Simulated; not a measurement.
**Straining SrSi**

Theory: DFT r2SCAN, scalar-relativistic, plane waves, PAW. Run with 500 eV cutoff, 8×4×10 k-mesh, Gaussian smearing of 0.10 eV, no spin polarisation.

Reference structure (relaxed):

```
CELL_PARAMETERS angstrom
4.82889 0.00000 0.00000
0.00000 11.31303 0.00000
0.00000 0.00000 4.05327
ATOMIC_POSITIONS crystal
Sr 0.00000 0.36152 0.25000
Sr 0.50000 0.13848 0.75000
Sr 0.50000 0.86152 0.25000
Sr 0.00000 0.63848 0.75000
Si 0.00000 0.06377 0.25000
Si 0.50000 0.43623 0.75000
Si 0.50000 0.56377 0.25000
Si 0.00000 0.93623 0.75000
```

Deformation: uniaxial strain along c, with the lengths of a and b and the atoms relaxed and the angles held, all within the symmetry that the strain leaves. Energies are extrapolated to zero smearing.

| strain (%) | ΔE (meV/atom) | a (Å) | b (Å) | c (Å) |
| --- | --- | --- | --- | --- |
| -4.5 | 18.5 | 4.878 | 11.413 | 3.871 |
| -3.0 | 8.0 | 4.862 | 11.380 | 3.932 |
| -1.5 | 2.0 | 4.845 | 11.347 | 3.992 |
| +0.0 | 0.0 | 4.829 | 11.313 | 4.053 |
| +1.5 | 1.8 | 4.814 | 11.282 | 4.114 |
| +3.0 | 6.7 | 4.799 | 11.247 | 4.175 |
| +4.5 | 14.2 | 4.785 | 11.210 | 4.236 |

Problem. What stiffness (1/V) d²E/dε² at zero strain does a cubic fit over all points give?

Solution. A cubic fit gives (1/V) d²E/dε² = 93 GPa at zero strain (Young's modulus along this axis, angles held).

Problem. How does the free axis a answer a small strain?

Solution. Between the innermost points its strain is -0.21 times the applied one.

Cost: 7 runs of about 38 core-minutes in all, on Intel Xeon Processor @ 2.70GHz (shared hosts).